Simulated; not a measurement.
TlBiTe2 from LDA upwards

The starting cell is an entry of the Crystallography Open Database (1961):

```
Tl Bi Te
1.0
     2.26333    1.30673    7.70588
    -2.26333    1.30673    7.70588
     0.00000   -2.61347    7.70588
Tl Bi Te
1 1 2
Direct
  0.00000 0.00000 0.00000
  0.50000 0.50000 0.50000
  0.75000 0.75000 0.75000
  0.25000 0.25000 0.25000
```

Atoms and cell were relaxed at zero pressure with plane-wave PAW DFT (one set of PAW datasets, made under PBE, for all functionals; 420 eV; 8×8×8 Γ-centred mesh, fermi-dirac occupations of width 0.100 eV; no spin polarisation, no spin-orbit coupling, no dispersion correction), keeping the symmetry (R-3m, No. 166).

Task: What cells and energies do LDA, PBEsol, PBE give?

Result: The relaxed conventional cells:

```tsv
functional	a (Å)	c (Å)	volume (Å³/atom)	formation energy (eV/atom)
LDA	4.469	22.593	32.57	-0.262
PBEsol	4.502	23.071	33.74	-0.277
PBE	4.590	23.910	36.35	-0.314
the entry	4.527	23.118	34.19	–
```

LDA gives the smallest volume and PBE the largest, 11.6 % more, the usual order, since LDA overbinds and PBE's gradient terms loosen the lattice. Against the entry's volume: LDA -4.7 %, PBEsol -1.3 %, PBE +6.3 %. No verdict is drawn from this: the entry is old or was flagged in a check, so the entry may be off as well as the functionals. The axis c stretches most from LDA to PBE (5.8 %), so it is the softest direction. The formation energies span 0.05 eV an atom, lowest under PBE.

Caveats: each relaxation keeps the start's symmetry, so a distorted cell may lie lower; computed cells are at 0 K with fixed nuclei, while the entry holds thermal expansion, often some tenths of a per cent in volume and more in soft crystals; no spin-orbit coupling, which moves formation energies of heavy elements; formation energies are at zero smearing against the elements' usual phases under the same functional, gases as free molecules, uncorrected.

Cost: 4 timed runs behind this (inputs of 4 atoms) took 15 to 20 s of wall time each, on 2 threads of AMD EPYC 9R45 (Zen 5). Launch command: `dft run input.yaml --threads 2 --pin off --max-ram 5632MiB --backend cpu --events-out ev --progress --plain --runs-dir out`. The hosts were shared with other jobs. The program was a development build.
